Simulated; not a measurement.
Crystal: LuAs.

```
CELL_PARAMETERS angstrom
0.00000 2.83819 2.83819
2.83819 0.00000 2.83819
2.83819 2.83819 0.00000
ATOMIC_POSITIONS crystal
Lu 0.50000 0.50000 0.50000
As 0.00000 0.00000 0.00000
```

The cell is a database's computed one.

* Program: an electronic-structure code
* Task: relaxation of cell and atoms
* Functional: PBEsol
* Potentials or basis: built-in PAW
* Cutoff: 420 eV (not typed: the program's choice for these potentials)
* k mesh: 8 × 8 × 8
* Occupations: fermi-dirac, width 0.05 eV
* Spin: no spin polarisation

At the start: volume 22.86 Å³/atom.

Problem. Where does the relaxation end?

Solution. It ends after 4 steps and the volume is 22.08 Å³/atom (-3.4 %); space group Fm-3m (No. 225, to 0.05 Å).

Step by step:
```
step  energy change (eV)  largest force (eV/Å)  volume (Å³)
   1              0.0000                0.0000        45.73
   2             -0.0144                0.0000        44.26
   3             -0.0144                0.0000        44.16
   4             -0.0141                0.0000        44.16
```

Final structure:
```
Lu As
1.0
     0.00000    2.80551    2.80551
     2.80551    0.00000    2.80551
     2.80551    2.80551    0.00000
Lu As
1 1
Direct
  0.50000 0.50000 0.50000
  0.00000 0.00000 0.00000
```

Caveat: the plane-wave basis is chosen anew once the cell has moved, so the energies of steps on either side of that aren't comparable; the PAW data sets come from PBE, with cores solved anew for the run's functional, which leaves a small shift of forces and pressure.

The PBEsol cell relaxation behind this (2 atoms in its input) needed 6.5 s on 2 threads of Arm Neoverse V2, with a peak memory of 0.35 GiB. The command was `dft run input.yaml --threads 2 --pin off --max-ram 5632MiB --backend cpu --events-out ev --progress --plain --runs-dir out`. The host was shared, and the program was a development build.
